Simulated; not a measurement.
A plane-wave DFT run (scalar-relativistic PAW potentials unless the input names others): input and command.

```yaml
crystal:
  lattice:
    - [3.23884157, 0.0, 0.0]
    - [0.0, 3.23884157, 0.0]
    - [0.0, 0.0, 3.23884157]
  atoms:
    - { symbol: Sc, position: [0.5, 0.5, 0.5] }
    - { symbol: Ru, position: [0.0, 0.0, 0.0] }
basis:
  ecutwfc: 420
  xc_grid: 2
kpoints:
  mp_grid: { grid: [21, 21, 21] }
hamiltonian:
  xc: pbe
scf:
  occupations: { method: gaussian, width: 0.1 }
output:
  forces: true
  eigenvalues: true
  stress: true
magnetization:
  spin_polarized: true
```

```bash
dft run input.yaml --threads 1 --pin off --max-ram 1331MiB --backend cpu --events-out ev --progress --plain --runs-dir out
```

Abridged log:
```
band count auto-derived: 20 (N_el = 27.0; filled up to band 14; 18 by the electrons, moments and atoms)
Pseudopotentials: kind: paw
Pseudopotential: Sc, paw, valence charge 11, recommended cutoff 420 eV (normal)
Pseudopotential: Ru, paw, valence charge 16, recommended cutoff 420 eV (normal)
Functional definition: PBE
Crystal: 2 atoms, lattice volume = 33.976 Å³
Basis set: ecut = 420 eV, 691 PW (Γ), exchange–correlation on 48×48×48 points (8 copies of the dense FFT grid, shifted against one another)
Bands: 20, of which v1, the nominal top of the filled ones, is band 14 counted from 1 (13 counted from 0)
Symmetry: 48 space group operations
Space group: Pm-3m (ITA 221), of the structure as read, at distance tolerance 3.2e-5 Å
k-points: 286 of 9261
Initial density: superposition of atomic densities (chi_scale 0.1, normalization cell, long waves kept (reshape's long-wave potential 0.00 eV rms))
Initial wavefunctions: pseudopotential atomic-orbital guess
Functional: x = pbe(κ = 0.804, μ = 0.21951497), c = pbe(β = 0.06672455)
SCF iter   1: F=—  HF=-8020.104232 eV  |F-HF|=—  |Δ(HF+E_count)|=         —  Δρ=1.40e-1 (↑1.40e-1 ↓1.40e-1) dr2=4.79e1  dr2_m=0.00e0  M=0.000 μB ∫|m|=0.000 μB  β_m=0.30  ethr=3.10e-3  ⟨swp⟩=4.9  Hψ=23257  notcnv=0
SCF iter   2: F=—  HF=-8013.592242 eV  |F-HF|=—  |Δ(HF+E_count)|=    6.51e0  Δρ=5.96e-2 (↑4.95e-2 ↓5.96e-2) dr2=2.25e-1  dr2_m=8.66e-1  M=2.241 μB ∫|m|=2.241 μB  ethr=3.10e-3  ⟨swp⟩=2.8  Hψ=13831  notcnv=0  defer=379
Mixer restart at iter 2: flushing history
SCF iter   3: F=—  HF=-8015.191456 eV  |F-HF|=—  |Δ(HF+E_count)|=         —  Δρ=4.48e-2 (↑4.48e-2 ↓3.94e-2) dr2=4.06e-1  dr2_m=4.04e-1  M=0.627 μB ∫|m|=0.630 μB  β_m=0.30  ethr=8.34e-4  ⟨swp⟩=3.6  Hψ=24359  notcnv=0  defer=596
SCF iter   4: F=—  HF=-8015.295138 eV  |F-HF|=—  |Δ(HF+E_count)|=   1.04e-1  Δρ=3.57e-2 (↑3.57e-2 ↓2.37e-2) dr2=2.00e-1  dr2_m=2.20e-1  M=0.566 μB ∫|m|=0.571 μB  β_m=0.42  ethr=8.34e-4  ⟨swp⟩=2.3  Hψ=22363  notcnv=0  defer=672
SCF iter   5: F=—  HF=-8015.483956 eV  |F-HF|=—  |Δ(HF+E_count)|=   1.89e-1  Δρ=3.68e-2 (↑1.90e-2 ↓3.68e-2) dr2=7.87e-1  dr2_m=1.43e-1  M=0.318 μB ∫|m|=0.336 μB  β_m=0.42  ethr=7.39e-4  ⟨swp⟩=2.0  Hψ=17042  notcnv=0  defer=696
SCF iter   6: F=—  HF=-8015.493469 eV  |F-HF|=—  |Δ(HF+E_count)|=   9.51e-3  Δρ=8.06e-3 (↑8.06e-3 ↓7.83e-3) dr2=3.44e-3  dr2_m=1.83e-2  M=0.226 μB ∫|m|=0.252 μB  β_m=0.50  ethr=7.39e-4  ⟨swp⟩=2.9  Hψ=24370  notcnv=0  defer=769
SCF iter   7: F=—  HF=-8015.508055 eV  |F-HF|=—  |Δ(HF+E_count)|=   1.46e-2  Δρ=3.17e-3 (↑3.17e-3 ↓2.58e-3) dr2=4.15e-4  dr2_m=2.37e-3  M=0.088 μB ∫|m|=0.129 μB  β_m=0.75  ethr=1.27e-5  ⟨swp⟩=2.1  Hψ=18507  notcnv=0  defer=756
SCF iter   8: F=—  HF=-8015.510764 eV  |F-HF|=—  |Δ(HF+E_count)|=   2.71e-3  Δρ=1.45e-3 (↑1.45e-3 ↓6.84e-4) dr2=1.57e-3  dr2_m=1.40e-4  M=-0.006 μB ∫|m|=0.032 μB  β_m=0.88  ethr=1.54e-6  ⟨swp⟩=2.0  Hψ=18460  notcnv=0  defer=756
Mixer restart at iter 8: flushing history
SCF iter   9: F=—  HF=-8015.510942 eV  |F-HF|=—  |Δ(HF+E_count)|=         —  Δρ=2.94e-4 (↑2.94e-4 ↓2.94e-4) dr2=1.99e-4  dr2_m=0.00e0  M=0.000 μB ∫|m|=0.000 μB  β_m=0.88  ethr=1.54e-6  ⟨swp⟩=5.0  Hψ=19126  notcnv=0  defer=117
SCF iter  10: F=—  HF=-8015.511792 eV  |F-HF|=—  |Δ(HF+E_count)|=   8.50e-4  Δρ=1.84e-3 (↑1.84e-3 ↓1.84e-3) dr2=8.16e-3  dr2_m=0.00e0  M=0.000 μB ∫|m|=0.000 μB  β_m=0.44  ethr=7.37e-7  ⟨swp⟩=2.0  Hψ=11337  notcnv=0  defer=128  recentre
SCF iter  11: F=—  HF=-8015.510921 eV  |F-HF|=—  |Δ(HF+E_count)|=   8.70e-4  Δρ=6.16e-5 (↑6.16e-5 ↓6.16e-5) dr2=6.24e-6  dr2_m=0.00e0  M=0.000 μB ∫|m|=0.000 μB  β_m=0.53  ethr=7.37e-7  ⟨swp⟩=2.0  Hψ=9249  notcnv=0  defer=128
SCF iter  12: F=—  HF=-8015.510920 eV  |F-HF|=—  |Δ(HF+E_count)|=   1.23e-6  Δρ=1.17e-5 (↑1.17e-5 ↓1.17e-5) dr2=1.12e-7  dr2_m=0.00e0  M=0.000 μB ∫|m|=0.000 μB  β_m=0.60  ethr=2.31e-8  ⟨swp⟩=1.2  Hψ=5417  notcnv=0  defer=128
SCF iter  13: F=-8015.510920 eV  HF=-8015.510920 eV  |F-HF|=9.09e-13  |Δ(HF+E_count)|=   7.43e-9  Δρ=4.48e-7 (↑4.48e-7 ↓4.48e-7) dr2=1.52e-10  dr2_m=0.00e0  M=0.000 μB ∫|m|=0.000 μB  ethr=3.70e-10  ⟨swp⟩=6.9  Hψ=18801  notcnv=0
SCF 1 converged in 13 iterations: F = -8015.510920 eV  dr2 = 1.52e-10
SCF converged after 13 iterations
Magnetization: 0.0000 μB (13.5000 up, 13.5000 down)
Absolute magnetization: 0.0000 μB (∫|ρ↑−ρ↓|)
Spin contamination: 0.0000 ħ² per cell (⟨S²⟩ above its minimum at these occupations)
Per-site moments (μB) at R_I (Å): [(0.0, 1.15702911), (0.0, 1.15702911)]
Free energy (F): -8015.510920 eV
Harris-Foulkes:  -8015.510920 eV  (|F-HF|=9.09e-13)
Internal energy: -8015.499592 eV  (E = F + TS)
E sigma→0 (E₀):  -8015.505256 eV
Entropy (-TS):   -0.011328 eV (-5.664 meV/atom)
Fermi energy:    15.549799 eV
--- Forces (eV/Å), atoms counted from 1 ---
  atom   1  Sc     0.00000000     0.00000000     0.00000000
  atom   2  Ru     0.00000000     0.00000000     0.00000000
--- Stress (GPa, compression-positive) ---
       -3.517510       0.000000       0.000000
        0.000000      -3.517510       0.000000
        0.000000       0.000000      -3.517510
  P = ⅓ Tr σ = -3.5175 GPa (-35.175 kbar)
```

Apart from outputs and empty bands, the input differs from a reference run on usual settings in basis.xc_grid: not typed → 2; magnetization: not typed → {"spin_polarized": true}; kpoints.mp_grid.grid: [14, 14, 14] → [21, 21, 21]. The reference, at the same geometry (not necessarily relaxed), gave pressure -3.53 GPa, largest force 0.000 eV/Å, no gap on the mesh. This run converged in 13 SCF iterations (reference: 6) with an energy at zero smearing 0.69 meV/atom above the reference's, pressure -3.52 GPa, largest force 0.000 eV/Å, no gap on the mesh.

Run times: of two timed runs behind this (inputs of 2 atoms), the shorter needed 3.9 s of wall time and the longer 26 s, on one thread (processor not recorded). Of these: PBE single point, 3.9 s. The program was a development build.
